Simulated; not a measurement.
# EuGe3Ir (I4mm): band structure with RPBE

Aim: the band structure of EuGe3Ir with RPBE.

All numbers are computed with an electronic-structure code; they aren't measurements. Logs are shortened: lines on timing, memory, paths and dates and some standing lists are left out, and cuts for length are marked.

## (1) The crystal as given

The structure is tetragonal, space group I4mm (No. 107). The conventional cell has a = 4.472 Å, b = 4.472 Å, c = 10.135 Å, α = 90.00°, β = 90.00°, γ = 90.00°. Ir (site symmetry 4mm) is surrounded by 5 Ge at 2.40 to 2.47 Å. Around Eu (site symmetry 4mm) lie 12 Ge at 3.28 to 3.42 Å and 5 Ir at 3.52 Å. Around Ge (site symmetry 4mm) lie 1 Ir at 2.40 Å. Around Ge (site symmetry 2mm) lie 2 Ir at 2.47 Å and 2 Ge at 2.77 Å.

The cell is a database's computed one.

## (2) Band structure, RPBE, collinear spin, ferromagnetic start

input.yaml reads:

```yaml
crystal:
  lattice:
    - [-2.236154, 2.236154, 5.067373]
    - [2.236154, -2.236154, 5.067373]
    - [2.236154, 2.236154, -5.067373]
  atoms:
    - { symbol: Ir, position: [0.347716, 0.347716, 0.0], spin: 0.6 }
    - { symbol: Eu, position: [0.000351, 0.000351, 0.0], spin: 7.0 }
    - { symbol: Ge, position: [0.584381, 0.584381, 0.0] }
    - { symbol: Ge, position: [0.745076, 0.245076, 0.5] }
    - { symbol: Ge, position: [0.245076, 0.745076, 0.5] }
hamiltonian:
  xc: rpbe
  pseudopotentials: { kind: paw }
magnetization:
  spin_polarized: true
kpoints:
  mp_grid: { grid: [8, 8, 8] }
  band_path:
    path:
      - [[0.0, 0.0, 0.0], [0.0, 0.0, 0.5], [-0.0973660781, 0.0973660781, 0.5], [-0.298683039, 0.298683039, 0.298683039], [0.0, 0.0, 0.0], [0.5, 0.5, -0.5], [0.298683039, 0.701316961, -0.298683039], [0.0, 0.5, 0.0], [0.25, 0.25, 0.25], [0.5, 0.5, -0.0973660781], [0.5, 0.5, -0.5]]
      - [[0.0, 0.0, 0.5], [0.25, 0.25, 0.25]]
    npoints: 14
scf:
  occupations: { method: fermi_dirac, width: 0.05 }
  n_extra_bands: 12
output:
  forces: true
  stress: true
  eigenvalues: true
  fatbands: true
```

Potentials or basis: built-in PAW.

Launch:

```bash
$ dft run input.yaml --threads 2 --pin off --max-ram 5632MiB --backend cpu --events-out ev --progress --plain --runs-dir out
```

Log:

```text
Warning: the band count 50 (scf.n_extra_bands) hosts the net moment |M| = 7.6000 μB (N_el = 76) but caps the reachable moment at 2·n_bands − N_el = 24.0000 μB, below the 51 bands that the automatic rule leaves for it — a moment growing past the seed, or the majority channel's smearing tail, pins there with fewer empty majority states than that count leaves; raise or omit scf.n_extra_bands unless the cap is intended
Warning: RAYON_NUM_THREADS=2 ignored (pool sized by the plan → 2); use --threads N
Eu: projections on atomic orbitals take those of the free atom [Kr 4d10] 4f7 5s2 5p6 5d0 6s2, of charge +0.00 (hamiltonian.pseudopotentials.projection_atoms); the dataset's partial waves leave at most 1.0e-3 of an orbital's norm unspanned inside its sphere
scf.n_extra_bands = 12 over 38 filled bands (N_el = 76.0): the run solves 50 bands
Engine: dft, x86_64-unknown-linux-gnu
Pseudopotentials: kind: paw
Pseudopotential: Ir, paw, valence charge 17, recommended cutoff 420 eV (normal), Ir.paw
Pseudopotential: Eu, paw, valence charge 17, recommended cutoff 420 eV (normal), Eu.paw
Pseudopotential: Ge, paw, valence charge 14, recommended cutoff 420 eV (normal), Ge.paw
Functional definition: RPBE
  parameter kappa = 0.804
  parameter beta = 0.06672455060314922
  exchange = rpbe_x(kappa = kappa, mu = beta*pi^2/3)
  correlation = pbe_c(beta = beta)
Crystal: 5 atoms, lattice volume = 101.355 Å³
Basis set: ecut = 420 eV, 1985 PW (Γ), exchange–correlation on 80×80×80 points (8 copies of the dense FFT grid, shifted against one another)
Bands: 50, of which v1, the nominal top of the filled ones, is band 38 counted from 1 (37 counted from 0)
Symmetry: 8 space group operations
Space group: I4mm (ITA 107), of the structure as read, at distance tolerance 4.7e-5 Å
Magnetic group: BNS 107.227 (UNI 887), of the structure as read, at distance tolerance 4.7e-5 Å
k-points: 59 of 512 (time reversal used)
Non-local potential: Ir, projectors of the file, l = 0: 3, l = 1: 2, l = 2: 2, l = 3: 1
Non-local potential: Eu, projectors of the file, l = 0: 3, l = 1: 2, l = 2: 2, l = 3: 3
Non-local potential: Ge, projectors of the file, l = 0: 2, l = 1: 2, l = 2: 3, l = 3: 1
PAW form: soft (Blöchl's): semilocal exchange-correlation on the pseudo side does not see the compensation charge
PAW frozen core: Ir, regenerated for the run's functional, and the local potential with it (the file was generated under x = pbe(κ = 0.804, μ = 0.2195149727645171), c = pbe(β = 0.06672455060314922))
PAW frozen core: Eu, regenerated for the run's functional, and the local potential with it (the file was generated under x = pbe(κ = 0.804, μ = 0.2195149727645171), c = pbe(β = 0.06672455060314922))
PAW frozen core: Ge, regenerated for the run's functional, and the local potential with it (the file was generated under x = pbe(κ = 0.804, μ = 0.2195149727645171), c = pbe(β = 0.06672455060314922))
PAW one-centre angular grid: Ir, 590 points (default); XC on 64 Gauss nodes
PAW one-centre angular grid: Eu, 590 points (default); XC on 64 Gauss nodes
PAW one-centre angular grid: Ge, 590 points (default); XC on 64 Gauss nodes
Initial density: superposition of atomic densities (chi_scale 0.1, normalization cell)
Starting moments: Σ|m| = 7.6 μB on 2 of 5 sites
Initial wavefunctions: pseudopotential atomic-orbital guess
Functional: x = rpbe, c = pbe(β = 0.06672455060314922)
iter 1 solved again at ethr=1.38e-3 eV; its pass at ethr=3.10e-3 eV (dr2=1.05e0 eV) is discarded
SCF iter   1: F=—  HF=-33629.873565 eV  |F-HF|=—  |Δ(HF+E_count)|=         —  Δρ=2.87e-2 (↑2.87e-2 ↓2.25e-2)  dr2=1.06e0  dr2_m=3.95e-1  M=6.605 μB ∫|m|=6.762 μB  β_m=0.30  ethr=1.38e-3  ⟨swp⟩=1.1  Hψ=26691  notcnv=0
Mixer restart at iter 1: flushing history
preconditioner: auto → Kerker (q_TF=auto, 2.600 Å⁻¹)  [metal: Δε(μ)=0.007 eV  Ē_g=17.772 eV  σ=0.050 eV  W_gap=0.03  n_scr=32 (ndim 8)  ℏωp=30.0 eV  f_vac=0.000  D(μ)=5.49/eV (n_scr^D=44)]
spin=Collinear: Kerker preconditioning applied to the charge; magnetization (m = ρ↑ − ρ↓) channel mixes plain (no charge-response kernel on spin).
SCF iter   2: F=—  HF=-33630.326696 eV  |F-HF|=—  |Δ(HF+E_count)|=   4.53e-1  Δρ=1.97e-2 (↑1.97e-2 ↓1.76e-2)  dr2=8.23e-1  dr2_m=1.87e-1  M=6.597 μB ∫|m|=6.753 μB  β_m=0.62  ethr=1.38e-3  ⟨swp⟩=2.2  Hψ=7838  notcnv=0
SCF iter   3: F=—  HF=-33630.971046 eV  |F-HF|=—  |Δ(HF+E_count)|=   6.44e-1  Δρ=1.12e-2 (↑1.12e-2 ↓5.25e-3)  dr2=2.68e-1  dr2_m=3.05e-2  M=6.646 μB ∫|m|=6.828 μB  β_m=0.69  ethr=1.08e-3  ⟨swp⟩=2.6  Hψ=9187  notcnv=0  defer=103
SCF iter   4: F=—  HF=-33630.980661 eV  |F-HF|=—  |Δ(HF+E_count)|=   9.62e-3  Δρ=3.78e-3 (↑3.26e-3 ↓3.78e-3)  dr2=4.52e-2  dr2_m=2.88e-3  M=6.698 μB ∫|m|=6.899 μB  β_m=0.78  ethr=3.52e-4  ⟨swp⟩=3.5  Hψ=12715  notcnv=0  defer=312
SCF iter   5: F=—  HF=-33631.075385 eV  |F-HF|=—  |Δ(HF+E_count)|=   9.47e-2  Δρ=4.17e-3 (↑4.17e-3 ↓1.52e-3)  dr2=3.99e-2  dr2_m=2.74e-3  M=6.728 μB ∫|m|=6.924 μB  β_m=0.89  ethr=5.94e-5  ⟨swp⟩=2.0  Hψ=10734  notcnv=0  defer=323
SCF iter   6: F=—  HF=-33631.097521 eV  |F-HF|=—  |Δ(HF+E_count)|=   2.21e-2  Δρ=1.50e-3 (↑1.50e-3 ↓7.30e-4)  dr2=7.84e-3  dr2_m=3.12e-4  M=6.751 μB ∫|m|=6.943 μB  β_m=0.95  ethr=5.25e-5  ⟨swp⟩=2.7  Hψ=11295  notcnv=0  defer=323
SCF iter   7: F=—  HF=-33631.099207 eV  |F-HF|=—  |Δ(HF+E_count)|=   1.69e-3  Δρ=6.26e-4 (↑6.26e-4 ↓4.81e-4)  dr2=1.52e-3  dr2_m=3.59e-5  M=6.757 μB ∫|m|=6.948 μB  β_m=0.82  ethr=1.03e-5  ⟨swp⟩=2.1  Hψ=11359  notcnv=0  defer=321
SCF iter   8: F=—  HF=-33631.098312 eV  |F-HF|=—  |Δ(HF+E_count)|=   8.95e-4  Δρ=2.76e-4 (↑2.76e-4 ↓2.18e-4)  dr2=2.53e-4  dr2_m=9.60e-6  M=6.756 μB ∫|m|=6.947 μB  β_m=0.91  ethr=2.00e-6  ⟨swp⟩=2.0  Hψ=10615  notcnv=0  defer=328
SCF iter   9: F=—  HF=-33631.098483 eV  |F-HF|=—  |Δ(HF+E_count)|=   1.71e-4  Δρ=1.42e-4 (↑1.42e-4 ↓6.46e-5)  dr2=3.51e-5  dr2_m=3.26e-6  M=6.752 μB ∫|m|=6.944 μB  β_m=0.95  ethr=3.32e-7  ⟨swp⟩=2.2  Hψ=10442  notcnv=0  defer=328
SCF iter  10: F=—  HF=-33631.100148 eV  |F-HF|=—  |Δ(HF+E_count)|=   1.66e-3  Δρ=3.33e-5 (↑3.33e-5 ↓2.59e-5)  dr2=5.21e-6  dr2_m=8.27e-8  M=6.750 μB ∫|m|=6.943 μB  β_m=0.98  ethr=4.62e-8  ⟨swp⟩=2.0  Hψ=10007  notcnv=0  defer=327
SCF iter  11: F=—  HF=-33631.100149 eV  |F-HF|=—  |Δ(HF+E_count)|=   1.07e-6  Δρ=1.20e-5 (↑1.20e-5 ↓1.01e-5)  dr2=7.12e-7  dr2_m=9.73e-9  M=6.750 μB ∫|m|=6.943 μB  β_m=0.85  ethr=6.86e-9  ⟨swp⟩=2.0  Hψ=9241  notcnv=0  defer=327
SCF iter  12: F=—  HF=-33631.100149 eV  |F-HF|=—  |Δ(HF+E_count)|=   9.41e-8  Δρ=6.79e-6 (↑6.79e-6 ↓5.62e-6)  dr2=1.80e-7  dr2_m=4.24e-9  M=6.750 μB ∫|m|=6.943 μB  β_m=0.75  ethr=9.37e-10  ⟨swp⟩=2.0  Hψ=9952  notcnv=0  defer=327
SCF iter  13: F=—  HF=-33631.100148 eV  |F-HF|=—  |Δ(HF+E_count)|=   2.77e-8  Δρ=2.58e-6 (↑2.58e-6 ↓1.80e-6)  dr2=2.33e-8  dr2_m=8.20e-10  M=6.750 μB ∫|m|=6.943 μB  β_m=0.80  ethr=2.36e-10  ⟨swp⟩=2.0  Hψ=9939  notcnv=0  defer=327
SCF iter  14: F=-33631.100148 eV  HF=-33631.100148 eV  |F-HF|=1.53e-8  |Δ(HF+E_count)|=   1.88e-8  Δρ=2.69e-6 (↑2.69e-6 ↓1.13e-6)  dr2=1.64e-8  dr2_m=1.40e-9  M=6.750 μB ∫|m|=6.943 μB  ethr=3.07e-11  ⟨swp⟩=9.2  Hψ=24002  notcnv=0
SCF 1 converged in 14 iterations: F = -33631.100148 eV  dr2 = 1.64e-8
NSCF: frozen V_eff on 156 k-points
SCF converged after 14 iterations
Magnetization: 6.7503 μB (41.3752 up, 34.6248 down)
Absolute magnetization: 6.9415 μB (∫|ρ↑−ρ↓|, with the PAW one-centre terms)
Spin contamination: 0.1183 ħ² per cell (⟨S²⟩ above its minimum at these occupations)
Per-site moments (μB) at R_I (Å): [(-0.032483931693550364, 0.9893976106121252), (6.701420363693939, 1.3509630468881844), (-0.009189338145967155, 0.9893976106121252), (-0.010915754557039222, 1.0173343793842062), (-0.010915754557038991, 1.0173343793842062)]
Free energy (F): -33631.100148 eV
Harris-Foulkes:  -33631.100148 eV  (|F-HF|=1.53e-8)
Internal energy: -33631.074949 eV  (E = F + TS)
E sigma→0 (E₀):  -33631.087549 eV
Entropy (-TS):   -0.025200 eV (-5.040 meV/atom)
Fermi energy:    13.503626 eV
--- Per-component energies (eV) ---
  E_band       = -478.558027
  E_kinetic    = 1312.507392
  E_local      = -9997.775628  (includes V_loc(G=0)·N_el)
  E_nonlocal   = 1789.148307
  E_hartree    = 4247.484303
  E_xc         = -676.192097
  E_vxc        = -700.736403  (∫ρ·V_xc dr)
  E_paw        = -21704.980614  (= ΣΔE_a)
  E_vpaw       = -1376.678169  (= ΣTr[D̂ρ^β])
  E_aug_tail   = 0.001102  (compensation charges beyond the density's cutoff)
  E_ewald      = -8600.561797
  E_core_change = -0.705917  (= ΣΔE_core)
  E_smearing   = -0.025200  (= −TS)
  E_closure    = -0.000000  (closes the sum)
  Σ components = -33631.100148   (vs F -33631.100148, Δ=0.00e0)
--- Forces (eV/Å), atoms counted from 1 ---
  atom   1  Ir     0.00000000    -0.00000000     0.11045169
  atom   2  Eu    -0.00000000     0.00000000     0.09539862
  atom   3  Ge     0.00000000    -0.00000000     0.17195116
  atom   4  Ge     0.00000000     0.00000000    -0.18889435
  atom   5  Ge    -0.00000000     0.00000000    -0.18889435
  max |Σ_I F_I| component: 1.28e-5 eV/Å
--- Stress (GPa, compression-positive) ---
        1.892464       0.000000      -0.000000
        0.000000       1.892464       0.000000
       -0.000000       0.000000       2.166824
  P = ⅓ Tr σ = 1.9839 GPa (19.839 kbar)
--- Band table (eV; the first three rows and the last of 118) ---
  k-point 0 ↑: bands = ["-78.3322", "-35.2872", "-35.2872", "-35.2695", "-27.7581", "-11.0389", "-11.0214", "-11.0025", "-11.0004", "-11.0004", "-10.9238", "-10.9107", "-10.9056", "-10.8913", "-10.8913", "-10.8773", "-10.8408", "-10.8243", "-10.8116", "-10.8116", "-6.5209", "-6.4407", "-6.4407", "1.6623", "6.2883", "6.3301", "8.9260", "8.9260", "9.6365", "10.9177", "10.9920", "11.1168", "12.3886", "12.3886", "12.9728", "12.9728", "13.1591", "13.1591", "13.2023", "13.2341", "13.2585", "14.2147", "14.2147", "14.8149", "15.2776", "16.9170", "17.7686", "17.7686", "17.9481", "18.1033"]
  k-point 1 ↑: bands = ["-78.3321", "-35.2874", "-35.2874", "-35.2694", "-27.7575", "-11.0369", "-11.0145", "-11.0058", "-10.9999", "-10.9987", "-10.9310", "-10.9079", "-10.9026", "-10.8989", "-10.8914", "-10.8738", "-10.8424", "-10.8258", "-10.8125", "-10.8117", "-6.5181", "-6.4530", "-6.4502", "1.9022", "5.9933", "6.2867", "8.5846", "9.0389", "9.9771", "10.7378", "11.0281", "11.3347", "12.4860", "12.5013", "12.6096", "12.9476", "13.1530", "13.1542", "13.2272", "13.2390", "13.2977", "13.4115", "13.7346", "15.3292", "16.0719", "16.6297", "17.2518", "17.7144", "18.1336", "18.8685"]
  k-point 2 ↑: bands = ["-78.3321", "-35.2879", "-35.2879", "-35.2692", "-27.7563", "-11.0324", "-11.0134", "-10.9997", "-10.9973", "-10.9956", "-10.9487", "-10.9120", "-10.9001", "-10.8953", "-10.8916", "-10.8703", "-10.8448", "-10.8287", "-10.8151", "-10.8126", "-6.5125", "-6.4791", "-6.4731", "2.5763", "5.3935", "6.1452", "8.2666", "9.3239", "9.8922", "10.2579", "10.9102", "11.7636", "11.7836", "12.0000", "12.6135", "13.1125", "13.1588", "13.1669", "13.2098", "13.2257", "13.2446", "13.2878", "14.4587", "15.6122", "16.2421", "17.1078", "17.3406", "17.7605", "18.0863", "18.8717"]
  k-point 58 ↓: bands = ["-78.3502", "-35.3091", "-35.3091", "-35.2949", "-24.6827", "-11.0428", "-11.0232", "-11.0047", "-11.0043", "-11.0043", "-10.9259", "-10.9112", "-10.9101", "-10.8942", "-10.8942", "-10.8798", "-10.8433", "-10.8285", "-10.8139", "-10.8139", "-4.3353", "-4.1804", "-4.1804", "2.3720", "4.9125", "6.1624", "9.3047", "9.3666", "9.3666", "11.0295", "11.2798", "11.2798", "11.7955", "13.3633", "15.3733", "15.3733", "15.7797", "16.0219", "16.5242", "17.0073", "17.0073", "17.0101", "17.3273", "17.6243", "17.6919", "17.6919", "18.0078", "18.0385", "18.0385", "18.5354"]
```

Wall time 75 s (2 threads of Intel Xeon Platinum 8488C (Sapphire Rapids), shared host); peak memory 0.95 GiB.

What came out:

```
Free energy            : -33631.1001 eV
Pressure               : 2.0 GPa
Largest force          : 0.189 eV/Å
Band gap on the k mesh : none (metal or under the smearing width)
Net moment             : 6.75 μB per cell
Absolute moment        : 6.94 μB per cell
Site moments           : Ir -0.03; Eu +6.70; Ge -0.01 μB
```

Forces on the atoms (eV/Å):
```
Ir   0.000  0.000  0.110
Eu   0.000  0.000  0.095
Ge   0.000  0.000  0.172
Ge   0.000  0.000 -0.189
Ge   0.000  0.000 -0.189
```

Stress tensor (GPa, compression positive):
```
1.89 0.00 0.00
0.00 1.89 0.00
0.00 0.00 2.17
```

Levels at the corners of the path, in eV from the Fermi level:
Spin up:
```
point  band 38  band 39  band 40  band 41  band 42  band 43  band 44  band 45  band 46  band 47
    Γ    -0.34    -0.30    -0.27    -0.25     0.71     0.71     1.31     1.77     3.41     4.26
    X    -0.31    -0.31    -0.30    -0.30    -0.26     2.40     3.46     3.80     3.95     4.06
    Y    -0.31    -0.31    -0.29    -0.29    -0.25     2.21     3.12     3.48     3.63     4.21
    S    -0.32    -0.29    -0.27    -0.24     0.50     1.34     1.85     3.11     3.12     3.36
    Γ    -0.34    -0.30    -0.27    -0.25     0.71     0.71     1.31     1.77     3.41     4.26
    Z    -0.24    -0.22    -0.22    -0.20     1.50     1.50     1.77     2.21     3.04     3.20
   S1    -0.32    -0.29    -0.27    -0.24     0.50     1.34     1.85     3.11     3.12     3.36
    N    -0.33    -0.29    -0.28    -0.22     0.39     0.93     1.80     2.31     2.48     3.58
    P    -0.32    -0.31    -0.31    -0.30    -0.23     1.78     3.44     3.44     3.96     4.05
   Y1    -0.31    -0.31    -0.29    -0.29    -0.25     2.21     3.12     3.48     3.63     4.21
    Z    -0.24    -0.22    -0.22    -0.20     1.50     1.50     1.77     2.21     3.04     3.20
    X    -0.31    -0.31    -0.30    -0.30    -0.26     2.40     3.46     3.80     3.95     4.06
    P    -0.32    -0.31    -0.31    -0.30    -0.23     1.78     3.44     3.44     3.96     4.05
```
Spin down:
```csv
point,band 32,band 33,band 34,band 35,band 36,band 37,band 38,band 39
Γ,-2.36,-1.05,-1.05,0.42,0.42,1.55,2.04,4.01
X,-2.65,-2.09,-1.52,-1.32,2.51,3.40,3.68,4.17
Y,-2.45,-1.70,-1.60,-0.88,2.36,3.13,3.48,3.65
S,-1.81,-1.74,-1.06,0.39,1.28,1.96,3.16,3.26
Γ,-2.36,-1.05,-1.05,0.42,0.42,1.55,2.04,4.01
Z,-2.22,-1.71,-0.14,1.87,1.87,2.28,2.52,3.02
S1,-1.81,-1.74,-1.06,0.39,1.28,1.96,3.16,3.26
N,-2.39,-1.48,-0.73,0.05,0.76,1.93,2.46,2.89
P,-2.53,-1.76,-1.76,-1.39,1.91,3.42,3.42,4.28
Y1,-2.45,-1.70,-1.60,-0.88,2.36,3.13,3.48,3.65
Z,-2.22,-1.71,-0.14,1.87,1.87,2.28,2.52,3.02
X,-2.65,-2.09,-1.52,-1.32,2.51,3.40,3.68,4.17
P,-2.53,-1.76,-1.76,-1.39,1.91,3.42,3.42,4.28
```

Caveat: spin-orbit coupling is left out, which moves the levels of the heavy elements; without U or exact exchange the f levels are misplaced, which can close gaps and shift moments and volumes; the PAW data sets come from PBE, with cores solved anew for the run's functional, which leaves a small shift of forces and pressure. The state reached can hang on the start; a lower one may exist.
